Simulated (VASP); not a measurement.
# FeO2 (Cmcm) in VASP: reference runs

Aim: a first look at FeO2 with PBE, on the cell as given and on a disturbed one.

Program: VASP 6.6.1. These are calculated values, not measurements. Logs are shortened: lines on timing, memory, paths and dates and some standing lists are left out, and cuts for length are marked.

## 1. The crystal as given

Symmetry: Cmcm, No. 63, orthorhombic system. The conventional cell has a = 3.045 Å, b = 11.129 Å, c = 3.897 Å, α = 90.00°, β = 90.00°, γ = 90.00°. Fe (site symmetry m2m) is surrounded by 6 O at 1.95 to 2.09 Å. Around O (site symmetry m2m) lie 2 Fe at 1.95 Å. Around O (site symmetry m2m) lie 4 Fe at 2.02 to 2.09 Å.

The cell comes from a database or a generator and needn't be the stable form of this composition.

## 2. Single point, PBE, collinear spin, ferromagnetic start

File INCAR:

```
ALGO = Normal
EDIFF = 1E-7
ENCUT = 520
GGA = PE
ISIF = 2
ISMEAR = -1
ISPIN = 2
LASPH = T
LCHARG = T
LELF = T
LMAXMIX = 4
LORBIT = 11
LREAL = F
LVHAR = T
LWAVE = F
MAGMOM = 3 3 0 0 0 0
NBANDS = 33
NELM = 150
PREC = Accurate
SIGMA = 0.05
```

File KPOINTS:

```
k-points
0
Gamma
  9 9 7
```

File POSCAR:

```
FeO2
1.0
    1.5224340000     -5.5642900000      0.0000000000
    1.5224340000      5.5642900000      0.0000000000
    0.0000000000      0.0000000000      3.8973140000
Fe O
2 4
Direct
    0.6623930000      0.3376070000      0.2500000000
    0.3376070000      0.6623930000      0.7500000000
    0.0522150000      0.9477850000      0.2500000000
    0.9477850000      0.0522150000      0.7500000000
    0.2906990000      0.7093010000      0.2500000000
    0.7093010000      0.2906990000      0.7500000000
```

Potentials or basis: VASP PAW PBE potentials, release 64 (Fe, O).

On the command line:

```sh
> cat potpaw_PBE.64/Fe/POTCAR potpaw_PBE.64/O/POTCAR > POTCAR
> mpirun -np 1 vasp_std > vasp.out
```

OUTCAR:

```text
EDIFF = 1E-7
   ENCUT = 520
   GGA = PE
   ISIF = 2
   ISMEAR = -1
   ISPIN = 2
   LASPH = T
   LORBIT = 11
   LREAL = F
   NELM = 150
   PREC = Accurate

 ion  position               nearest neighbor table
   1  0.662  0.338  0.250-   3 1.95   3 1.95   6 2.02   6 2.02   5 2.09   5 2.09
   2  0.338  0.662  0.750-   4 1.95   4 1.95   5 2.02   5 2.02   6 2.09   6 2.09
   3  0.052  0.948  0.250-   1 1.95   1 1.95
   4  0.948  0.052  0.750-   2 1.95   2 1.95
   5  0.291  0.709  0.250-   2 2.02   2 2.02   1 2.09   1 2.09
   6  0.709  0.291  0.750-   1 2.02   1 2.02   2 2.09   2 2.09

  LATTYP: Found a base centered orthorhombic cell.
 ALAT       =     3.0448680000
 B/A-ratio  =     3.6548645130
 C/A-ratio  =     1.2799615616

  Lattice vectors:

 A1 = (   1.5224340000,  -5.5642900000,   0.0000000000)
 A2 = (   1.5224340000,   5.5642900000,   0.0000000000)
 A3 = (   0.0000000000,   0.0000000000,   3.8973140000)

Analysis of symmetry for initial positions (statically):
=====================================================================
 Subroutine PRICEL returns:
 Original cell was already a primitive cell.

 Routine SETGRP: Setting up the symmetry group for a
 base centered orthorhombic supercell.

 Subroutine GETGRP returns: Found  8 space group operations
 (whereof  4 operations were pure point group operations)
 out of a pool of  8 trial point group operations.

The static configuration has the point symmetry C_2h.
 The point group associated with its full space group is D_2h.

Analysis of symmetry for dynamics (positions and initial velocities):
=====================================================================
 Subroutine PRICEL returns:
 Original cell was already a primitive cell.

 Routine SETGRP: Setting up the symmetry group for a
 base centered orthorhombic supercell.

 Subroutine GETGRP returns: Found  8 space group operations
 (whereof  4 operations were pure point group operations)
 out of a pool of  8 trial point group operations.

The dynamic configuration has the point symmetry C_2h.
 The point group associated with its full space group is D_2h.

Analysis of structural, dynamic, and magnetic symmetry:
=====================================================================
 Subroutine PRICEL returns:
 Original cell was already a primitive cell.

 Routine SETGRP: Setting up the symmetry group for a
 base centered orthorhombic supercell.

 Subroutine GETGRP returns: Found  8 space group operations
 (whereof  4 operations were pure point group operations)
 out of a pool of  8 trial point group operations.

The overall configuration has the point symmetry C_2h.
 The point group associated with its full space group is D_2h.

 Subroutine INISYM returns: Found  8 space group operations
 (whereof  4 operations are pure point group operations),
 and found     1 'primitive' translations

----------------------------------------------------------------------------------------

                                     Primitive cell

  volume of cell :      66.0304

  direct lattice vectors                    reciprocal lattice vectors
     1.522434000 -5.564290000  0.000000000     0.328421462 -0.089858724  0.000000000
     1.522434000  5.564290000  0.000000000     0.328421462  0.089858724  0.000000000
     0.000000000  0.000000000  3.897314000     0.000000000  0.000000000  0.256586972

  length of vectors
     5.768806505  5.768806505  3.897314000     0.340492653  0.340492653  0.256586972

  position of ions in fractional coordinates (direct lattice)
     0.662393000  0.337607000  0.250000000
     0.337607000  0.662393000  0.750000000
     0.052215000  0.947785000  0.250000000
     0.947785000  0.052215000  0.750000000
     0.290699000  0.709301000  0.250000000
     0.709301000  0.290699000  0.750000000

  ion indices of the primitive-cell ions
   primitive index   ion index
                 1           1
                 2           2
                 3           3
                 4           4
                 5           5
                 6           6

----------------------------------------------------------------------------------------

 KPOINTS: k-points

Automatic generation of k-mesh.
 Grid dimensions read from file:
 generate k-points for:    9    9    7

 Generating k-lattice:

  Cartesian coordinates                     Fractional coordinates (reciprocal lattice)
     0.036491274 -0.009984303  0.000000000     0.111111111 -0.000000000  0.000000000
     0.036491274  0.009984303  0.000000000    -0.000000000  0.111111111  0.000000000
     0.000000000  0.000000000  0.036655282     0.000000000  0.000000000  0.142857143

  Length of vectors
     0.037832517  0.037832517  0.036655282

  Shift w.r.t. Gamma in fractional coordinates (k-lattice)
     0.000000000  0.000000000  0.000000000

 Subroutine IBZKPT returns following result:
 ===========================================

 Found    100 irreducible k-points:

 Following reciprocal coordinates:
            Coordinates               Weight
  0.000000  0.000000  0.000000      1.000000
  0.111111  0.000000  0.000000      4.000000
  0.222222 -0.000000  0.000000      4.000000
  0.333333  0.000000  0.000000      4.000000
  0.444444 -0.000000  0.000000      4.000000
  0.111111  0.111111  0.000000      2.000000
[... 16 lines left out ...]
 -0.333333  0.333333  0.000000      2.000000
  0.444444  0.444444  0.000000      2.000000
 [... further k-points ...]
   k-points           NKPTS =    100   k-points in BZ     NKDIM =    100   number of bands    NBANDS=     33
   number of dos      NEDOS =    301   number of ions     NIONS =      6
   total plane-waves  NPLWV =  69120
   dimension x,y,z NGX =    48 NGY =   48 NGZ =   30
   dimension x,y,z NGXF=    96 NGYF=   96 NGZF=   60
   ions per type =               2   4
   NGX,Y,Z   is equivalent  to a cutoff of  13.83, 13.83, 12.80 a.u.
   NGXF,Y,Z  is equivalent  to a cutoff of  27.67, 27.67, 25.59 a.u.
 SYSTEM =  unknown system
   PREC   = accura    normal or accurate (medium, high low for compatibility)
   ISTART =      0    job   : 0-new  1-cont  2-samecut
   ICHARG =      2    charge: 1-file 2-atom 10-const
   ISPIN  =      2    spin polarized calculation?
   LNONCOLLINEAR =      F non collinear calculations
   LSORBIT =      F    spin-orbit coupling
   LASPH  =      T    aspherical Exc in radial PAW
   ENCUT  =  520.0 eV  38.22 Ry    6.18 a.u.  10.73 10.73  7.25*2*pi/ulx,y,z
   NELM   =    150;   NELMIN=  2; NELMDL= -5     # of ELM steps
   EDIFF  = 0.1E-06   stopping-criterion for ELM
   LREAL  =      F    real-space projection
   EDIFFG = 0.1E-05   stopping-criterion for IOM
   NSW    =      0    number of steps for IOM
   IBRION =     -1    ionic relax: 0-MD 1-quasi-New 2-CG
   NFREE  =      0    steps in history (QN), initial steepest desc. (CG)
   ISIF   =      2    stress and relaxation
   ISYM   =      2    0-nonsym 1-usesym 2-fastsym
   POTIM  = 0.5000    time-step for ionic-motion
   TEBEG  =    0.0;   TEEND  =   0.0 temperature during run
   PSTRESS=    0.0 pullay stress
   NELECT =      40.0000    total number of electrons
   NUPDOWN=      -1.0000    fix difference up-down
   EMIN   =  10.00;   EMAX   =-10.00  energy-range for DOS
   EFERMI =   0.00;   METHOD = LEGACY
   ISMEAR =    -1;   SIGMA  =   0.05  broadening in eV -4-tet -1-fermi 0-gaus
   EFERMI_NEDOS =   21; number of points for ismear=-14 and -15
   IALGO  =     38    algorithm
   IMIX   =      4    mixing-type and parameters
     AMIX     =   0.40;   BMIX     =  1.00
     AMIX_MAG =   1.60;   BMIX_MAG =  1.00
  volume/ion in A,a.u.               =      11.01        74.27
  Fermi-wavevector in a.u.,A,eV,Ry     =   1.385204  2.617655 26.106710  1.918789
  Thomas-Fermi vector in A             =   2.509636
   LORBIT       =     11    0 simple, 1 ext, 2 COOP (PROOUT), +10 PAW based schemes
   GGA     = PE    functional components
   LHFCALC =     F    Hartree Fock is set to
   AEXX    =    0.0000 exact exchange contribution
   IVDW    =     0    specifies the selected vdW correction
   LEPSILON=     F    determine dielectric tensor
   LRPA    =     F    only Hartree local field effects (RPA)
 spin polarized calculation
  energy-cutoff  :      520.00
  volume of cell :       66.03
 maximum number of plane-waves:      1804
 NGX is ok and might be reduce to    48
   NGX = 21   NGY = 21   NGZ = 15

 number of electron      40.0000007 magnetization       5.4915673

 Free energy of the ion-electron system (eV)
  ---------------------------------------------------
  ext. energy  EPLUGINS =         0.00000000
  ---------------------------------------------------
  free energy    TOTEN  =       -41.00950589 eV

  energy without entropy =      -40.94733032  energy(sigma->0) =      -40.97841811

 E-fermi :   2.4380     XC(G=0): -10.8502

 val. band max:        2.4372761350   @ k =  -0.3333   0.3333   0.2857
 cond. band min:       2.4384223997   @ k =  -0.4444   0.3333   0.2857
 fundamental gap:      0.0011462646
 Fermi energy:         2.4379930752

 spin component 1

 k-point     1 :       0.0000    0.0000    0.0000
  band No.  band energies     occupation
      1     -17.1016      1.00000
      2     -15.6941      1.00000
      3     -15.3963      1.00000
      4     -14.6374      1.00000
      5      -4.0835      1.00000
      6      -3.5535      1.00000
[... 24 lines left out ...]
     31      15.3349      0.00000
     32      16.3753      0.00000

 k-point     2 :       0.1111    0.0000    0.0000
  band No.  band energies     occupation
      1     -17.0167      1.00000
      2     -15.6970      1.00000
      3     -15.4086      1.00000
      4     -14.6141      1.00000
      5      -4.0110      1.00000
      6      -3.6388      1.00000
[... 24 lines left out ...]
     31      15.4544      0.00000
     32      16.2969      0.00000
[... 733 lines left out ...]
     31      15.2499      0.00000
     32      16.1941      0.00000

 k-point    24 :       0.4444    0.4444    0.0000
  band No.  band energies     occupation
      1     -16.8824      1.00000
      2     -15.9687      1.00000
      3     -15.3985      1.00000
      4     -14.5012      1.00000
      5      -4.0072      1.00000
      6      -3.5874      1.00000
[... 24 lines left out ...]
     31      15.4112      0.00000
     32      15.7333      0.00000

 [... further k-points ...]

 spin component 2

 k-point     1 :       0.0000    0.0000    0.0000
  band No.  band energies     occupation
      1     -17.0157      1.00000
      2     -15.5185      1.00000
      3     -15.3354      1.00000
      4     -14.4415      1.00000
      5      -3.7152      1.00000
      6      -2.8834      1.00000
[... 24 lines left out ...]
     31      15.7741      0.00000
     32      16.7539      0.00000

 k-point     2 :       0.1111    0.0000    0.0000
  band No.  band energies     occupation
      1     -16.9329      1.00000
      2     -15.5185      1.00000
      3     -15.3499      1.00000
      4     -14.4161      1.00000
      5      -3.6318      1.00000
      6      -2.9731      1.00000
[... 24 lines left out ...]
     31      15.9113      0.00000
     32      16.6811      0.00000
[... 733 lines left out ...]
     31      15.7119      0.00000
     32      16.5187      0.00000

 k-point    24 :       0.4444    0.4444    0.0000
  band No.  band energies     occupation
      1     -16.8174      1.00000
      2     -15.7654      1.00000
      3     -15.3433      1.00000
      4     -14.3053      1.00000
      5      -3.6175      1.00000
      6      -2.8679      1.00000
[... 24 lines left out ...]
     31      15.7633      0.00000
     32      16.2212      0.00000

 [... further k-points ...]

 [bands above 32 left out]

------------------------ aborting loop because EDIFF is reached ----------------------------------------

  FORCE on cell =-STRESS in cart. coord.  units (eV):
  Direction    XX          YY          ZZ          XY          YZ          ZX
  --------------------------------------------------------------------------------------
  -------------------------------------------------------------------------------------
  Total      -12.8810743     -6.6877271     -2.0323717      0.0000000      0.0000000      0.0000000
  in kB     -312.5496703   -162.2727134    -49.3139854      0.0000000      0.0000000      0.0000000
  external PRESSURE =    -174.7121230 kB  Pullay stress =       0.0000000 kB

 VOLUME and BASIS-vectors are now :
 -----------------------------------------------------------------------------
  energy-cutoff  :      520.00
  volume of cell :       66.03
      direct lattice vectors                 reciprocal lattice vectors
     1.522434000 -5.564290000  0.000000000     0.328421462 -0.089858724  0.000000000
     1.522434000  5.564290000  0.000000000     0.328421462  0.089858724  0.000000000
     0.000000000  0.000000000  3.897314000     0.000000000  0.000000000  0.256586972

 POSITION                                       TOTAL-FORCE (eV/Angst)
 -----------------------------------------------------------------------------------
      1.52243     -1.80720      0.97433         0.000000      1.015742      0.000000
      1.52243      1.80720      2.92299         0.000000     -1.015742     -0.000000
      1.52243      4.98321      0.97433         0.000000     -2.622571      0.000000
      1.52243     -4.98321      2.92299         0.000000      2.622571     -0.000000
      1.52243      2.32922      0.97433         0.000000      0.428650      0.000000
      1.52243     -2.32922      2.92299         0.000000     -0.428650     -0.000000
 -----------------------------------------------------------------------------------
    total drift:                                0.000000     -0.000000     -0.000000

  FREE ENERGIE OF THE ION-ELECTRON SYSTEM (eV)
  ---------------------------------------------------
  free  energy   TOTEN  =       -41.0095058945 eV

  energy  without entropy=      -40.9473303236  energy(sigma->0) =      -40.97841811

 total charge

# of ion       s       p       d       tot
------------------------------------------
    1        0.365   0.515   5.972   6.853
    2        0.365   0.515   5.972   6.853
    3        1.605   3.208   0.000   4.813
    4        1.605   3.208   0.000   4.813
    5        1.579   3.350   0.000   4.929
    6        1.579   3.350   0.000   4.929
--------------------------------------------------
tot          7.100  14.147  11.945  33.191

 magnetization (x)

# of ion       s       p       d       tot
------------------------------------------
    1        0.023   0.030   2.511   2.564
    2        0.023   0.030   2.511   2.564
    3        0.008   0.092   0.000   0.100
    4        0.008   0.092   0.000   0.100
    5        0.015  -0.008   0.000   0.007
    6        0.015  -0.008   0.000   0.007
--------------------------------------------------
tot          0.093   0.227   5.022   5.342
```

It took 16 min on 1 thread of Intel Xeon Platinum 8488C (Sapphire Rapids), shared host; peak memory 0.51 GiB.

Results:

```yaml
Free_energy: -41.0095 eV
Pressure: -17.5 GPa
Largest_force: 2.623 eV/Å
Band_gap_on_the_k_mesh: none (metal or under the smearing width)
Net_moment: 5.49 μB per cell
Site_moments: Fe +2.56; O +0.10, +0.01 μB
Valence_electrons_inside_the_program's_atomic_spheres: Fe 6.85; O 4.81, 4.93
```

Forces on the atoms (eV/Å):
```
Fe   0.000  1.016  0.000
Fe   0.000 -1.016  0.000
O    0.000 -2.623  0.000
O    0.000  2.623  0.000
O    0.000  0.429  0.000
O    0.000 -0.429  0.000
```

Stress tensor (GPa, compression positive):
```
-31.25   0.00   0.00
  0.00 -16.23   0.00
  0.00   0.00  -4.93
```

Levels at points of the mesh, in eV from the Fermi level:
Spin up:
```tsv
k point	band 19	band 20	band 21	band 22	band 23	band 24	band 25	band 26	band 27	band 28
(0.00, 0.00, 0.00)	-1.96	-1.79	-0.92	-0.54	-0.34	0.05	0.36	1.08	5.21	9.58
```
Spin down:
| k point | band 14 | band 15 | band 16 | band 17 | band 18 | band 19 | band 20 | band 21 |
| --- | --- | --- | --- | --- | --- | --- | --- | --- |
| (0.00, 0.00, 0.00) | -1.86 | -1.69 | -1.26 | -0.40 | -0.03 | 0.29 | 0.32 | 0.95 |

Caveat: so large a pressure means that the cell lies far from this level's equilibrium, or that cutoff or potentials fall short; semilocal functionals often make such compounds metallic where correlation or magnetic order opens a gap, which also shifts bond lengths; only a ferromagnetic start was run, and an antiferromagnetic order may lie lower in energy; forces of over 1 eV/Å show positions far from the minimum, so gaps and moduli don't describe the material at rest. With open d or f shells a metallic result of PBE can be an artefact of self-interaction; +U or a hybrid may open a gap.

(Part 1 of 2 ends here.)
